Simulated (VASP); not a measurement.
# CoO2 (P-1) in VASP: reference runs, part 3 of 3

VASP 6.6.1. The steps go on from the part before.

### 6 Equation of state, PBE, collinear spin, ferromagnetic start, 10.85 Å³/atom (volume scaled by 0.98)

INCAR reads:

```
ALGO = Normal ; EDIFF = 1E-7
ENCUT = 520 ; GGA = PE
ISIF = 2 ; ISMEAR = -1
ISPIN = 2 ; LASPH = T
LCHARG = F ; LMAXMIX = 4
LORBIT = 11 ; LREAL = F
LWAVE = F ; MAGMOM = 2 0 0
NBANDS = 22 ; NELM = 150
PREC = Accurate ; SIGMA = 0.05
```

KPOINTS reads:

```
k-points
0
Gamma
  11 11 6
```

POSCAR reads:

```
CoO2
1.0
    2.7187816947      0.0000000000      0.0000000000
    1.3592617891      2.4497324447      0.0000000000
    1.3171982864      0.7562784129      4.8884212874
Co O
1 2
Direct
    0.0000000000      0.0000000000      0.0000000000
    0.6055147000      0.6042849800      0.1905833600
    0.3944853000      0.3957150200      0.8094166400
```

Potentials or basis: VASP PAW PBE potentials, release 64 (Co, O).

Launch:

```
> cat potpaw_PBE.64/Co/POTCAR potpaw_PBE.64/O/POTCAR > POTCAR
> mpirun -np 1 vasp_std > vasp.out
```

It took 7.6 min on 1 thread of Intel Xeon Platinum 8559C (Emerald Rapids), shared host; peak memory 0.45 GiB.

It converged, with:

- Free energy: -19.5096 eV
- Pressure: 7.8 GPa
- Largest force: 0.448 eV/Å
- Band gap on the k mesh: none (metal or under the smearing width)
- Net moment: 0.96 μB per cell
- Site moments: Co +0.72; O +0.10 μB
- Valence electrons inside the program's atomic spheres: Co 8.55; O 4.96

Caveat: a cell with one magnetic atom can't hold antiferromagnetic order, which such compounds often take; semilocal functionals often make such compounds metallic where correlation or magnetic order opens a gap, which also shifts bond lengths.

### 7 Equation of state, PBE, collinear spin, ferromagnetic start, 11.30 Å³/atom (volume scaled by 1.02)

INCAR reads:

```
SYSTEM = CoO2
PREC     = Accurate       ! precision mode
ENCUT    = 520            ! plane-wave cutoff, eV
EDIFF    = 1E-7           ! SCF threshold, eV
ISMEAR   = -1             ! smearing method
SIGMA    = 0.05           ! smearing width, eV
LREAL    = .False.        ! projectors in reciprocal space
LASPH    = .True.         ! aspherical terms in the spheres
NELM     = 150            ! most SCF steps
ALGO     = Normal         ! electronic algorithm
ISIF     = 2              ! what is computed and relaxed
LWAVE    = .False.        ! write WAVECAR
LCHARG   = .False.        ! write CHGCAR
ISPIN    = 2              ! spin polarisation
MAGMOM   = 2 0 0          ! initial moments
LORBIT   = 11             ! projections on sites
LMAXMIX  = 4              ! l up to which the mixer works
GGA      = PE             ! functional
NBANDS   = 22             ! bands
```

KPOINTS reads:

```
regular mesh
0
Gamma
  11 11 6
  0 0 0
```

POSCAR reads:

```
CoO2
1.0
    2.7552797639      0.0000000000      0.0000000000
    1.3775090912      2.4826186836      0.0000000000
    1.3348809103      0.7664310125      4.9540455112
Co O
1 2
Direct
    0.0000000000      0.0000000000      0.0000000000
    0.6055147000      0.6042849800      0.1905833600
    0.3944853000      0.3957150200      0.8094166400
```

Launch:

```
> cat potpaw_PBE.64/Co/POTCAR potpaw_PBE.64/O/POTCAR > POTCAR
> mpirun -np 1 vasp_std > vasp.out
```

Run time: 4.8 min. Hardware: 1 thread of Intel Xeon Platinum 8559C (Emerald Rapids), shared host; peak memory 0.46 GiB.

The run converged. Its results:

```
Free energy                                           : -19.5423 eV
Pressure                                              : -0.1 GPa
Largest force                                         : 0.135 eV/Å
Band gap on the k mesh                                : none (metal or under the smearing width)
Net moment                                            : 0.98 μB per cell
Site moments                                          : Co +0.75; O +0.10 μB
Valence electrons inside the program's atomic spheres : Co 8.42; O 4.93
```

Caveat: a cell with one magnetic atom can't hold antiferromagnetic order, which such compounds often take; semilocal functionals often make such compounds metallic where correlation or magnetic order opens a gap, which also shifts bond lengths.

### 8 Equation of state, PBE, collinear spin, ferromagnetic start, 11.52 Å³/atom (volume scaled by 1.04)

INCAR reads:

```
  PREC = Accurate
  ENCUT = 520
  EDIFF = 1E-7
  ISMEAR = -1
  SIGMA = 0.05
  LREAL = False
  LASPH = True
  NELM = 120
  ALGO = Normal
  ISIF = 2
  LWAVE = False
  LCHARG = False
  ISPIN = 2
  MAGMOM = 2 0 0
  LORBIT = 11
  LMAXMIX = 4
  GGA = PE
  NBANDS = 22
```

KPOINTS reads:

```
Automatic mesh
0
Gamma
  11 11 6
```

POSCAR reads:

```
CoO2
1.0
    2.7731716922      0.0000000000      0.0000000000
    1.3864542061      2.4987400359      0.0000000000
    1.3435492111      0.7714079767      4.9862155393
Co O
1 2
Direct
    0.0000000000      0.0000000000      0.0000000000
    0.6055147000      0.6042849800      0.1905833600
    0.3944853000      0.3957150200      0.8094166400
```

Launch:

```
> cat potpaw_PBE.64/Co/POTCAR potpaw_PBE.64/O/POTCAR > POTCAR
> mpirun -np 1 vasp_std > vasp.out
```

Run time: 5.2 min. Hardware: 1 thread of Intel Xeon Platinum 8559C (Emerald Rapids), shared host; peak memory 0.48 GiB.

It converged, with:

- Free energy: -19.5356 eV
- Pressure: -3.5 GPa
- Largest force: 0.381 eV/Å
- Band gap on the k mesh: none (metal or under the smearing width)
- Net moment: 0.99 μB per cell
- Site moments: Co +0.76; O +0.10 μB
- Valence electrons inside the program's atomic spheres: Co 8.36; O 4.92

Caveat: a cell with one magnetic atom can't hold antiferromagnetic order, which such compounds often take; semilocal functionals often make such compounds metallic where correlation or magnetic order opens a gap, which also shifts bond lengths.

### 9 Equation of state, PBE, collinear spin, ferromagnetic start, 11.74 Å³/atom (volume scaled by 1.06)

INCAR reads:

```
ALGO     = Normal         # electronic algorithm
EDIFF    = 1E-7           # SCF threshold, eV
ENCUT    = 520            # plane-wave cutoff, eV
GGA      = PE             # functional
ISIF     = 2              # what is computed and relaxed
ISMEAR   = -1             # smearing method
ISPIN    = 2              # spin polarisation
LASPH    = True           # aspherical terms in the spheres
LCHARG   = False          # write CHGCAR
LMAXMIX  = 4              # l up to which the mixer works
LORBIT   = 11             # projections on sites
LREAL    = False          # projectors in reciprocal space
LWAVE    = False          # write WAVECAR
MAGMOM   = 2 0 0          # initial moments
NBANDS   = 22             # bands
NELM     = 120            # most SCF steps
PREC     = Accurate       # precision mode
SIGMA    = 0.05           # smearing width, eV
```

KPOINTS reads:

```
k-points
0
Gamma
  11 11 6
```

POSCAR reads:

```
CoO2
1.0
    2.7908356824      0.0000000000      0.0000000000
    1.3952853627      2.5146560066      0.0000000000
    1.3521070801      0.7763215358      5.0179757302
Co O
1 2
Direct
    0.0000000000      0.0000000000      0.0000000000
    0.6055147000      0.6042849800      0.1905833600
    0.3944853000      0.3957150200      0.8094166400
```

Potentials or basis: VASP PAW PBE potentials, release 64 (Co, O).

Launch:

```
> cat potpaw_PBE.64/Co/POTCAR potpaw_PBE.64/O/POTCAR > POTCAR
> mpirun -np 1 vasp_std > vasp.out
```

Wall time 7.4 min (1 thread of Intel Xeon Platinum 8559C (Emerald Rapids), shared host); peak memory 0.49 GiB.

The run converged. Its results:

| Item | Value |
| --- | --- |
| Free energy | -19.5157 eV |
| Pressure | -6.5 GPa |
| Largest force | 0.614 eV/Å |
| Band gap on the k mesh | none (metal or under the smearing width) |
| Net moment | 0.99 μB per cell |
| Site moments | Co +0.77; O +0.10 μB |
| Valence electrons inside the program's atomic spheres | Co 8.31; O 4.91 |

Caveat: a cell with one magnetic atom can't hold antiferromagnetic order, which such compounds often take; semilocal functionals often make such compounds metallic where correlation or magnetic order opens a gap, which also shifts bond lengths.

### 10 Equation of state, PBE, collinear spin, ferromagnetic start

Potentials or basis: VASP PAW PBE potentials, release 64 (Co, O).

No new run: the results of the series are fitted here.

What came out:

```
Equilibrium volume                        : 11.30 Å³/atom
Bulk modulus at fixed shape and positions : 181 GPa
Pressure derivative of the bulk modulus   : 4.4
```

Energy against volume, from the lowest point:
```
volume (Å³/atom)  energy (meV/atom)
          10.410              46.28
          10.631              25.19
          10.853              10.90
          11.074               2.71
          11.296               0.00
          11.517               2.22
          11.739               8.87
```

Caveat: the cell was scaled at fixed shape and fractional positions, which overstates the stiffness of a crystal with free parameters, most of all of layers and chains.

### 11 The runs side by side

| task | cell | gap on the mesh (eV) | pressure (GPa) | moment (μB) | largest force (eV/Å) |
| --- | --- | --- | --- | --- | --- |
| single point | as given | none | 3.6 | 0.97 | 0.16 |
| single point | atoms moved at random, drawn with an rms of 0.05 Å | none | 1.3 | 0.99 | 1.53 |
| equation of state | as given | - | - | - | - |

Alike in all rows: level PBE; potentials or basis VASP PAW PBE potentials, release 64 (Co, O); spin collinear, ferromagnetic start; k mesh 11 × 11 × 6; cutoff (eV) 520; smearing fermi-dirac 0.05 eV.

Caveats: a cell with one magnetic atom can't hold antiferromagnetic order, which such compounds often take (some runs); semilocal functionals often make such compounds metallic where correlation or magnetic order opens a gap, which also shifts bond lengths (some runs); the cell was scaled at fixed shape and fractional positions, which overstates the stiffness of a crystal with free parameters, most of all of layers and chains (some runs).

Total energies depend on the potentials used, so only differences within one code and one set of settings carry meaning.
